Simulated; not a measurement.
Clean, relaxed (111) surface of Al, space group Fm-3m (No. 225) (top face towards +c; atoms held fixed, by place in the list: 1, 2, 3, 4):

```xyz
12
Lattice="5.6324 0.0000 0.0000 -2.8162 4.8778 0.0000 0.0000 0.0000 21.5989" Properties=species:S:1:pos:R:3 pbc="T T T"
Al    1.4081    0.8130    8.5000
Al    0.0000    3.2519    8.5000
Al    4.2243    0.8130    8.5000
Al    2.8162    3.2519    8.5000
Al    2.8162    1.6259   10.7843
Al    1.4081    4.0649   10.7843
Al    0.0000    1.6259   10.7843
Al   -1.4081    4.0649   10.7843
Al   -1.4081    2.4389   13.0679
Al    0.0000    0.0000   13.0679
Al    1.4081    2.4389   13.0679
Al    2.8162    0.0000   13.0679
```

All numbers below come from DFT PBE+D3(BJ), scalar-relativistic, plane waves, PAW. Plane waves to 420 eV, a k mesh through Γ of 6×6×1 on the computed 12-atom cell and Gaussian smearing (0.10 eV); no spin polarisation. A dipole correction removes the field between periodic images along c.

CH4 is adsorbed on the top face, one adsorbate per 27.5 Å², and relaxed from 2 starting sites (fractions of a and b). The adsorption energy is E(slab + adsorbate) − E(slab) − E(free adsorbate, spin-polarised where open-shell). Heights count from the highest slab atom after relaxation. Δφ is the top face's. Δp counts per cell along +c. Bonded neighbours lie within 1.25 times the sum of covalent radii (1.35 for H) and, on that scale, within 12 % of the closest. With the adsorbate the cell is lengthened along c to keep the vacuum.

```json
{"start": "top (Al) at (0.00, 0.50)", "ends at": "(0.00, 0.50), 0 bonded neighbours", "E_ads (eV)": "-0.12", "height (Å)": "2.80", "shortest contact": "H–Al 2.82 Å", "Δφ (eV)": "-0.09", "Δp (e·Å)": "+0.014", "whole?": "yes"}
{"start": "hollow (Al-Al-Al) at (0.67, 0.83)", "ends at": "(0.67, 0.83), 0 bonded neighbours", "E_ads (eV)": "-0.13", "height (Å)": "2.74", "shortest contact": "H–Al 3.19 Å", "Δφ (eV)": "-0.06", "Δp (e·Å)": "+0.010", "whole?": "yes"}
```

Among the sites tried, the lowest end comes from the hollow (Al-Al-Al) at (0.67, 0.83) start; the top (Al) at (0.00, 0.50) start ended within 0.02 eV of it, though not always at the same place; other sites may lie lower.

Each end is the local minimum or symmetric point that its start leads to. The slab is only 4.6 Å thick, so the energies aren't converged with thickness.

Wall time of the runs, where recorded: PBE+D3(BJ) cell relaxation, 2.6 s on 2 threads; PBE+D3(BJ) relaxation (4 runs, 5 to 17 atoms), 8.2 to 42 s each on 1 to 4 threads. They ran on Arm Neoverse V1 or Intel Xeon 6975P-C (Granite Rapids), where recorded. Launch command of the longest: `dft run input.yaml --threads 4 --pin off --max-ram 10240MiB --backend cpu --events-out ev --progress --plain --runs-dir out`. Each time covers all that its run computed. Some hosts were shared, and the program was a development build.
